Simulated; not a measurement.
AlAs under changes of volume

One of the cells (18.577 Å³/atom); the others are scaled copies at fixed shape and fractional positions:

```
As Al
1.0
     0.00000    2.64846    2.64846
     2.64846    0.00000    2.64846
     2.64846    2.64846    0.00000
As Al
1 1
Direct
  0.00000 0.00000 0.00000
  0.50000 0.50000 0.50000
```

Measurements of this composition are mostly on another form, of space group No. 216.

| Item | Value |
| --- | --- |
| Program | unnamed code |
| Functional | PBEsol |
| Potentials or basis | all-electron LAPW, scalar-relativistic |
| Cutoff | 208 eV (chosen from the basis error) |
| Basis error allowed | 0.001 eV/atom |
| k mesh | 9 × 9 × 9 |
| Occupations | fermi-dirac, width 0.05 eV |
| Spin | no spin polarisation |

```tsv
volume (Å³/atom)	energy over the lowest point (meV/atom)	pressure (GPa)
17.462	4.63	3.1
17.834	?	?
18.206	0.00	-0.8
18.577	4.03	-2.4
18.949	11.67	-3.9
19.320	22.51	-5.2
19.692	36.16	-6.4
```

Q: What does the run at 17.834 Å³/atom give?

A: Energy over the lowest point 0.04 meV/atom; pressure 1.0 GPa.

Worked out: A Birch-Murnaghan fit of order 3 (a polynomial in V^(-2/3)) to the other rows has its minimum at 18.02 Å³/atom with B0 = V·E''(V) = 90 GPa and B' = 4.9. It gives 0.01 meV/atom at 17.834 Å³/atom, against the run's 0.04, and -dE/dV = 1.0 GPa, against 1.0.

Energies are extrapolated to zero smearing.

Cost: 7 timed runs behind this (PBEsol single point; inputs of 2 atoms) took 3.3 to 4.3 s of wall time each (median 3.9 s), on one thread of AMD EPYC 7R13 (Zen 3). Launch command: `dft run input.yaml --threads 1 --pin off --max-ram 3072MiB --backend cpu --events-out ev --progress --plain --runs-dir out`. The hosts were shared, and the program was a development build.
